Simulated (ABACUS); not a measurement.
AsP:

```
As P
1.0
     1.84263    1.06384    3.32627
    -1.84263    1.06384    3.32627
     0.00000   -2.12769    3.32627
As P
1 1
Direct
  0.77252 0.77252 0.77252
  0.22748 0.22748 0.22748
```

The cell comes from a database or a generator and needn't be the stable form of this composition.

- Program: ABACUS 3.10.1
- Task: single point
- Functional: PBE
- Potentials or basis: PseudoDojo NC SR 0.4.1 PBE standard
- Cutoff: 1143 eV
- Density cutoff: 4572 eV
- Basis: plane waves
- k mesh: 9 × 9 × 9
- Occupations: fermi-dirac, width 0.05 eV
- Spin: no spin polarisation

On this cell: pressure -0.3 GPa; largest force 0.022 eV/Å; band gap on the k mesh none (metal or under the smearing width).

The same run follows on a disturbed copy (atoms moved at random, drawn with an rms of 0.05 Å):

```
As P
1.0
     1.84263    1.06384    3.32627
    -1.84263    1.06384    3.32627
     0.00000   -2.12769    3.32627
As P
1 1
Direct
  0.77926 0.77912 0.76788
  0.22736 0.22317 0.23744
```

What does the disturbed cell give?

The energy (extrapolated to zero smearing) moves by +2.9 meV/atom; pressure 0.0 GPa; largest force 0.247 eV/Å; band gap on the k mesh none (metal or under the smearing width).

Forces in eV/Å, atoms in the order of the input:
```
As   0.027 -0.227 -0.095
P   -0.027  0.227  0.095
```

Stress tensor (GPa, compression positive):
```
-0.56  0.00 -0.15
 0.00 -0.07  1.13
-0.15  1.13  0.70
```

Of two timed runs behind this (PBE single point; inputs of 2 atoms), the shorter needed 19 s of wall time and the longer 65 s, on 4 MPI ranks of Intel Xeon Platinum 8488C (Sapphire Rapids). Launch command: `OMP_NUM_THREADS=1 mpirun -np 4 abacus > log`. The hosts were shared, so the times are rough.
